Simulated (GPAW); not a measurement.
# LaZn (Pm-3m) in GPAW: convergence with bands over the usual count

Aim: find how far bands over the usual count must go before the results for LaZn settle, at PBE. This setting moves, with any that are tied to it; all else stays.

Program: GPAW 26.7.0. These are calculated values, not measurements. Logs are shortened: lines on timing, memory, paths and dates and some standing lists are left out, and cuts for length are marked. The log counts tension as positive stress, the text compression.

### 1 Starting point

It takes space group Pm-3m (No. 221, cubic). Conventional cell: a = 3.750 Å, b = 3.750 Å, c = 3.750 Å, α = 90.00°, β = 90.00°, γ = 90.00°. Around La (site symmetry m-3m) lie 8 Zn at 3.25 Å. Around Zn (site symmetry m-3m) lie 8 La at 3.25 Å.

### 2 With bands over the usual count 0.72

run.py

```python
from ase.dft.bandgap import bandgap
from ase.io import read, write
from ase.units import GPa
from gpaw import GPAW, PW

atoms = read('POSCAR')

calc = GPAW(mode=PW(800),
            xc='PBE',
            kpts={'size': (7, 7, 7), 'gamma': True},
            occupations={'name': 'fermi-dirac', 'width': 0.05},
            nbands=18,
            convergence={'density': 1e-05, 'energy': 1e-05},
            maxiter=100,
            txt='gpaw.txt')
atoms.calc = calc
energy = atoms.get_potential_energy()
forces = atoms.get_forces()
stress = atoms.get_stress()
calc.write('gs.gpw')
write('result.traj', atoms)
print(f'Energy: {energy:.6f} eV')
print('Forces (eV/A):')
print(forces.round(4))
print('Stress (GPa):', (stress / GPa).round(3))
print('Fermi level:', round(calc.get_fermi_level(), 4), 'eV')
print(f'Gap: {bandgap(calc)[0]:.4f} eV, direct: {bandgap(calc, direct=True)[0]:.4f} eV')
```

POSCAR

```
LaZn
1.0
    3.7500000000      0.0000000000      0.0000000000
    0.0000000000      3.7500000000      0.0000000000
    0.0000000000      0.0000000000      3.7500000000
La Zn
1 1
Direct
    0.5000000000      0.5000000000      0.5000000000
    0.0000000000      0.0000000000      0.0000000000
```

Potentials or basis: GPAW PAW data sets (gpaw-data 1.2.1), pw.

On the command line:

```sh
$ OMP_NUM_THREADS=1 python run.py
```

It took 21 s on 1 thread of Arm Neoverse V2, shared host; peak memory 0.19 GiB.

What came out:

- Free energy: -6.5544 eV
- Pressure: 0.8 GPa
- Band gap on the k mesh: none (metal or under the smearing width)

### 3 With bands over the usual count 0.8

run.py, as its differences from that of step 2:

```diff
@@ -11,3 +11,3 @@
             occupations={'name': 'fermi-dirac', 'width': 0.05},
-            nbands=18,
+            nbands=20,
             convergence={'density': 1e-05, 'energy': 1e-05},
```

POSCAR is that of step 2.

Potentials or basis: GPAW PAW data sets (gpaw-data 1.2.1), pw.

On the command line:

```sh
$ OMP_NUM_THREADS=1 python run.py
```

It took 15 s on 1 thread of Arm Neoverse V2, shared host; peak memory 0.2 GiB.

Results (log left out):

| Quantity | Value |
| --- | --- |
| Free energy | -6.5544 eV |
| Pressure | 0.8 GPa |
| Band gap on the k mesh | none (metal or under the smearing width) |

### 4 With bands over the usual count 0.9

run.py, as its differences from that of step 3:

```diff
@@ -11,3 +11,3 @@
             occupations={'name': 'fermi-dirac', 'width': 0.05},
-            nbands=20,
+            nbands=22,
             convergence={'density': 1e-05, 'energy': 1e-05},
```

POSCAR is that of step 3.

On the command line:

```sh
$ OMP_NUM_THREADS=1 python run.py
```

It took 17 s on 1 thread of Arm Neoverse V2, shared host; peak memory 0.2 GiB.

It converged, with:

```yaml
Free_energy: -6.5544 eV
Pressure: 0.8 GPa
Band_gap_on_the_k_mesh: none (metal or under the smearing width)
```

### 5 With bands over the usual count 1

run.py, as its differences from that of step 4:

```diff
@@ -11,3 +11,3 @@
             occupations={'name': 'fermi-dirac', 'width': 0.05},
-            nbands=22,
+            nbands=25,
             convergence={'density': 1e-05, 'energy': 1e-05},
```

POSCAR is that of step 4.

On the command line:

```sh
$ OMP_NUM_THREADS=1 python run.py
```

Run time: 19 s. Hardware: 1 thread of Arm Neoverse V2, shared host; peak memory 0.2 GiB.

Results (log left out):

```yaml
Free_energy: -6.5544 eV
Pressure: 0.8 GPa
Band_gap_on_the_k_mesh: none (metal or under the smearing width)
```

### 6 With bands over the usual count 1.3

run.py, as its differences from that of step 5:

```diff
@@ -11,3 +11,3 @@
             occupations={'name': 'fermi-dirac', 'width': 0.05},
-            nbands=25,
+            nbands=32,
             convergence={'density': 1e-05, 'energy': 1e-05},
```

POSCAR is that of step 5.

Potentials or basis: GPAW PAW data sets (gpaw-data 1.2.1), pw.

On the command line:

```sh
$ OMP_NUM_THREADS=1 python run.py
```

Run time: 24 s. Hardware: 1 thread of Arm Neoverse V2, shared host; peak memory 0.21 GiB.

It converged, with:

```
Free energy            : -6.5544 eV
Pressure               : 0.8 GPa
Band gap on the k mesh : none (metal or under the smearing width)
```

### 7 With bands over the usual count 1.7

run.py, as its differences from that of step 6:

```diff
@@ -11,3 +11,3 @@
             occupations={'name': 'fermi-dirac', 'width': 0.05},
-            nbands=32,
+            nbands=42,
             convergence={'density': 1e-05, 'energy': 1e-05},
```

POSCAR is that of step 6.

On the command line:

```sh
$ OMP_NUM_THREADS=1 python run.py
```

Wall time 36 s (1 thread of Arm Neoverse V2, shared host); peak memory 0.22 GiB.

It converged, with:

```yaml
Free_energy: -6.5544 eV
Pressure: 0.8 GPa
Band_gap_on_the_k_mesh: none (metal or under the smearing width)
```

### 8 With bands over the usual count 2.5

run.py, as its differences from that of step 7:

```diff
@@ -11,3 +11,3 @@
             occupations={'name': 'fermi-dirac', 'width': 0.05},
-            nbands=42,
+            nbands=61,
             convergence={'density': 1e-05, 'energy': 1e-05},
```

POSCAR is that of step 7.

Potentials or basis: GPAW PAW data sets (gpaw-data 1.2.1), pw.

On the command line:

```sh
$ OMP_NUM_THREADS=1 python run.py
```

gpaw.txt:

```text
__  _  _
 | _ |_)|_||  |
 |__||  | ||/\| - 26.7.0

Input parameters:
  mode=PW(ecut=800.0),
  convergence={'density': 1e-05, 'energy': 1e-05},
  kpts=MonkhorstPack(size=(7, 7, 7), gamma=True),
  maxiter=100,
  nbands=61,
  occupations=Occupations(name='fermi-dirac', width=0.05),
  xc=XC(name='PBE')

Diagonalizing LCAO Hamiltonian
Converting LCAO to pw mode
   .--------.
  /|        |
 * |        |
 | |        |
 | |  La    |
 | .--------.
 |/        /
 Zn-------*

Atoms  # Å, Bohr magnetons
|   | symbol |        x |        y |        z |    initial magnetic moments |
|---|--------|----------|----------|----------|-----------------------------|
| 0 |     La | 1.875000 | 1.875000 | 1.875000 | ( 0.0000,  0.0000,  0.0000) |
| 1 |     Zn | 0.000000 | 0.000000 | 0.000000 | ( 0.0000,  0.0000,  0.0000) |

Unit cell  # Å
| periodic |        x |        y |        z |  lengths |    angles |
|----------|----------|----------|----------|----------|-----------|
|      yes | 3.750000 | 0.000000 | 0.000000 | 3.750000 | 90.000000 |
|      yes | 0.000000 | 3.750000 | 0.000000 | 3.750000 | 90.000000 |
|      yes | 0.000000 | 0.000000 | 3.750000 | 3.750000 | 90.000000 |

Number of symmetries: 48
Symmetry operations  # r_c * U_cc + t_c -> r_c
|    | kind |            matrix            |
|----|------|------------------------------|
|  0 |  E   |  1, 0, 0,  0, 1, 0,  0, 0, 1 |
|  1 |  σ   |  1, 0, 0,  0, 1, 0,  0, 0,-1 |
|  2 |  σ   |  1, 0, 0,  0, 0, 1,  0, 1, 0 |
|  3 |  C4  |  1, 0, 0,  0, 0, 1,  0,-1, 0 |
|  4 |  C4  |  1, 0, 0,  0, 0,-1,  0, 1, 0 |
|  5 |  σ   |  1, 0, 0,  0, 0,-1,  0,-1, 0 |
|  6 |  σ   |  1, 0, 0,  0,-1, 0,  0, 0, 1 |
|  7 |  C2  |  1, 0, 0,  0,-1, 0,  0, 0,-1 |
|  8 |  σ   |  0, 1, 0,  1, 0, 0,  0, 0, 1 |
|  9 |  C2  |  0, 1, 0,  1, 0, 0,  0, 0,-1 |
| 10 |  C3  |  0, 1, 0,  0, 0, 1,  1, 0, 0 |
| 11 |  S6  |  0, 1, 0,  0, 0, 1, -1, 0, 0 |
| 12 |  S6  |  0, 1, 0,  0, 0,-1,  1, 0, 0 |
| 13 |  C3  |  0, 1, 0,  0, 0,-1, -1, 0, 0 |
| 14 |  C4  |  0, 1, 0, -1, 0, 0,  0, 0, 1 |
| 15 |  S4  |  0, 1, 0, -1, 0, 0,  0, 0,-1 |
| 16 |  C3  |  0, 0, 1,  1, 0, 0,  0, 1, 0 |
| 17 |  S6  |  0, 0, 1,  1, 0, 0,  0,-1, 0 |
| 18 |  σ   |  0, 0, 1,  0, 1, 0,  1, 0, 0 |
[... 154 lines left out ...]

xc functional:
  name: PBE with 2 nearest neighbor stencil

convergence criteria:
- Maximum integral of absolute [dens]ity change: 1e-05 electrons / valence electron
- Maximum [total energy] change in last 3 cyles: 1e-05 eV / valence electron
- Maximum integral of absolute [eigenst]ate change: 4e-08 eV^2 / valence electron
maximum number of iterations: 100

SCF iterations
|iter     | |      energy | eigst |  dens |
|---------|-|-------------|-------|-------|
|iter:   1| |   -6.662076 | +0.54 |       |
|iter:   2| |   -6.702747 | -1.38 | -1.45 |
|iter:   3| |-964700.809346 | +5.03 | -1.44 |
|iter:   4| |    7.947022 | +2.84 | +1.64 |
|iter:   5| |   -8.939362 | +1.09 | -0.54 |
|iter:   6| |   -6.547945 | -0.82 | -1.06 |
|iter:   7| |   -6.550123 | -2.75 | -1.95 |
|iter:   8| |   -6.548735 | -3.78 | -2.29 |
|iter:   9| |   -6.546334 | -4.33 | -2.52 |
|iter:  10| |   -6.546345 | -5.49 | -3.19 |
|iter:  11| |   -6.546356c| -6.03 | -3.70 |
|iter:  12| |   -6.546357c| -7.48c| -4.55 |
|iter:  13| |   -6.546357c| -7.76c| -5.03c|

Converged in 13 steps
Energy contributions relative to reference atoms: (reference = -279974.449374)

Energy contributions:
  Kinetic:           7.313230
  Coulomb:          -3.357187
  Zero:             -0.437200
  External:          0.000000
  Xc:              -10.057142
  Entropy:          -0.016116
  Spinorbit:         0.000000
  ----------------------------
  Free energy:      -6.554414
  Extrapolated:     -6.546357

dipole moment: (-7.279841, -7.279841, -7.279841)  # |e|*Ang

Fermi level: 8.552
Eigenvalues  # (at kpt = [0.000, 0.000, 0.000])
| band index |      eig [eV] | occ [0-2] |
|------------|---------------|-----------|
|          0 |       -24.264 |     2.000 |
|        ... |               |           |
|          4 |         1.608 |     2.000 |
|          5 |         1.608 |     2.000 |
|          6 |         1.757 |     2.000 |
|          7 |         1.757 |     2.000 |
|          8 |         1.757 |     2.000 |
|          9 |         2.565 |     2.000 |
[... 8 lines left out ...]
|         18 |        10.735 |     0.000 |
|         19 |        13.149 |     0.000 |
|        ... |               |           |
|         60 |        50.326 |     0.000 |

No gap
No difference between direct/indirect transitions

Forces  # eV/Ang
|        x |        y |        z |
|----------|----------|----------|
|  0.00000 | -0.00000 |  0.00000 |  # La   0
| -0.00000 | -0.00000 | -0.00000 |  # Zn   1

Stress tensor  # eV/Ang^3
|         x |         y |         z |
|-----------|-----------|-----------|
| -0.004736 | -0.000000 |  0.000000 |
| -0.000000 | -0.004736 |  0.000000 |
|  0.000000 |  0.000000 | -0.004736 |

# Writing to gs.gpw (mode='')
```

Run time: 60 s. Hardware: 1 thread of Arm Neoverse V2, shared host; peak memory 0.24 GiB.

Results:

| Property | Result |
| --- | --- |
| Free energy | -6.5544 eV |
| Pressure | 0.8 GPa |
| Band gap on the k mesh | none (metal or under the smearing width) |

### 9 The series at a glance

```csv
bands over the usual count,"energy less the tightest run, at zero smearing (meV/atom)",SCF cycles,CPU time (s),peak memory (GiB)
0.72,0.00,17,21,0.19
0.8,0.00,10,15,0.2
0.9,0.00,10,17,0.2
1,0.00,10,19,0.2
1.3,0.00,10,24,0.21
1.7,0.00,11,36,0.22
2.5,0.00,13,60,0.24
```

Against the tightest run, the energy stays within 1 meV/atom from 0.72 on. The tightest run that finished is the yardstick and may itself not be fully converged.

Caveats: one-centre terms of the f shell are cut off.
